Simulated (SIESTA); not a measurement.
CdTe under changes of volume

One of the cells (35.334 Å³/atom); the others are scaled copies at fixed shape and fractional positions:

```
Te Cd
1.0
     4.63327    0.00000    0.00000
    -2.31663    4.01253    0.00000
     0.00000    0.00000    7.60243
Te Cd
2 2
Cartesian
  2.3166 1.3375 6.6494
  0.0000 2.6750 2.8481
  2.3166 1.3375 3.8040
  0.0000 2.6750 0.0028
```

Measurements of this composition are mostly on another form, of space group No. 216.

- Program: SIESTA 5.4.2
- Functional: LDA
- Potentials or basis: PseudoDojo 0.4 standard (LDA files)
- Basis: DZP (energy shift 0.003 Ry; two zetas on semicore shells)
- Grid cutoff: 800 Ry
- Energy shift: 0.003 Ry
- k mesh: 7 × 7 × 4
- Occupations: fermi-dirac, width 0.05 eV
- Spin: no spin polarisation

| volume (Å³/atom) | energy over the lowest point (meV/atom) | pressure (GPa) | gap on the mesh (eV) | largest force (eV/Å) |
| --- | --- | --- | --- | --- |
| 33.214 | 0.00 | -0.7 | 0.90 | 0.001 |
| 33.921 | 5.04 | -1.6 | 0.81 | 0.003 |
| 34.628 | ? | ? | ? | ? |
| 35.334 | 26.20 | -3.1 | 0.65 | 0.008 |
| 36.041 | 41.36 | -3.7 | 0.58 | 0.010 |
| 36.748 | 59.08 | -4.3 | 0.51 | 0.012 |
| 37.454 | 79.03 | -4.7 | 0.44 | 0.014 |

Problem. What does the run at 34.628 Å³/atom give?

Solution. Energy over the lowest point 13.95 meV/atom; pressure -2.4 GPa; gap on the mesh 0.73 eV; largest force 0.005 eV/Å.

Worked out: A Birch-Murnaghan fit of order 3 (a polynomial in V^(-2/3)) to the other rows has its minimum at 32.76 Å³/atom, just outside them, with B0 = V·E''(V) = 50 GPa and B' = 5.2 at fixed shape and positions, which overstates the stiffness. It gives 13.95 meV/atom at 34.628 Å³/atom, against the run's 13.95, and -dE/dV = -2.4 GPa, against -2.4. A straight line through the other rows of the gap, of slope -3.81 eV per unit of ln V (its deformation potential), gives 0.73 eV, against the run's 0.73.

Energies are extrapolated to zero smearing.

Caveats: spin-orbit coupling is left out, which moves the levels of the heavy elements; an odd mesh through Γ misses points on the zone boundary, where band edges often lie; the basis of atomic orbitals isn't converged, which shifts pressures, moduli and gaps.

Time and hardware: 7 timed runs behind this (LDA single point; inputs of 4 atoms) took 39 to 51 s of wall time each (median 47 s), on one thread of Intel Xeon 6975P-C (Granite Rapids). Launch command of the longest: `siesta < CdTe.fdf > CdTe.out 2>&1`. The hosts were shared with other jobs.
